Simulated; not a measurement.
**Sensitivity of the gradients in KGaH4 to the input**

Cell: an entry of the Crystallography Open Database (COD), taken as it stands.

Space group Pnma (No. 62); a = 8.9870, b = 5.6130, c = 7.2620 Å.

```
site  Wyckoff  site symmetry       x       y       z
   K       4c            .m.  0.1886  0.2500  0.1537
  Ga       4c            .m.  0.5689  0.2500  0.8110
  H9       4c            .m.  0.6805  0.2500  0.9641
 H13       8d              1  0.4224  0.9737  0.3108
 H21       4c            .m.  0.4133  0.2500  0.8864
```

One atom of each set is listed.

Reference run. Computed with an electronic-structure code: DFT, PBE, plane waves and PAW, scalar-relativistic, 420 eV cutoff, Γ-centred 3×5×4 k-points, Fermi–Dirac smearing 0.02 eV.

**Question.** The input is changed as follows: `scf.occupations`: {method: fermi_dirac, width: 0.02} → {method: fixed}; `scf.max_iter`: not typed → 60. What happens to V_zz (10²¹ V/m²) and η?

**Answer.** 

| site | V_zz reference | η reference | V_zz changed | η changed |
| --- | --- | --- | --- | --- |
| K | 0.37 | 0.80 | 0.37 | 0.81 |
| Ga | -2.71 | 0.64 | -2.71 | 0.64 |
| H9 | 1.47 | 0.01 | 1.47 | 0.01 |
| H13 | 1.22 | 0.01 | 1.22 | 0.01 |
| H21 | 1.50 | 0.00 | 1.50 | 0.00 |

No V_zz moves by more than 0.01. The gap of 5.1 eV is far wider than the smearing, so the levels stay full or empty whatever the smearing's form; with a small gap this would fail. SCF iterations: 6 and 7. The changed input holds fixed occupations, which suit only a cell with a gap, which doesn't reach the result here.

On the reference run: At this cell the principal stresses reach 5 GPa in size with PBE, which can matter for small gradients. The largest force is 1.5 eV/Å, so the atoms aren't at the calculated equilibrium and relaxing them would move these values.

Cost: of two timed runs behind this (inputs of 24 atoms), the shorter took 43 s of wall time and the longer 45 s, on one thread of Arm Neoverse V1. Launch command: `dft run input.yaml --threads 1 --pin off --max-ram 3072MiB --backend cpu --events-out ev --progress --plain --runs-dir out`. The hosts were shared with other jobs. The program was a development build.
